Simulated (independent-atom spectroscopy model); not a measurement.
Photoelectron survey of KAuS

Material: KAuS, density 5.525 g/cm³ (from a cell in the Crystallography Open Database). Peak areas are calculated for a homogeneous solid (computed cross sections, dipole angular factors, TPP-2M paths, tabulated binding energies of the elements, no chemical shifts). The TPP-2M gap parameter is set to 0, which shortens the paths if the solid is an insulator. At this photon energy non-dipole terms are ignored and TPP-2M is extrapolated. Listed are full shells bound by more than 14 eV, with kinetic energy above 150 eV and area above 1 % of the strongest (a doublet is listed only if both partners pass the cuts on binding and kinetic energy, and then whole if its stronger partner passes 1 %); Auger lines and the 2s levels of N, O and F are left out, and shallow levels are bands in real solids.

Conditions: photon energy 5414.7 eV, 54.7° between source and analyser.

| binding energy (eV) | assignment | relative intensity |
| --- | --- | --- |
| 57.2 | Au 5p3/2 | 4.8 |
| 74.2 | Au 5p1/2 | 2.7 |
| 83.9 | Au 4f7/2 | 4.6 |
| 87.6 | Au 4f5/2 | 3.8 |
| 107.2 | Au 5s | 2.5 |
| 230.9 | S 2s | 2.9 |
| 294.6 | K 2p3/2 | 1.8 |
| 297.3 | K 2p1/2 | 0.93 |
| 335.1 | Au 4d5/2 | 26.2 |
| 353.2 | Au 4d3/2 | 19.5 |
| 378.6 | K 2s | 5.4 |
| 546.3 | Au 4p3/2 | 26.3 |
| 642.7 | Au 4p1/2 | 13.7 |
| 762.1 | Au 4s | 10.9 |
| 2206.0 | Au 3d5/2 | 100.0 |
| 2291.0 | Au 3d3/2 | 72.4 |
| 2472.0 | S 1s | 29.1 |
| 2743.0 | Au 3p3/2 | 67.9 |
| 3148.0 | Au 3p1/2 | 29.4 |
| 3425.0 | Au 3s | 18.3 |
| 3608.4 | K 1s | 35.6 |
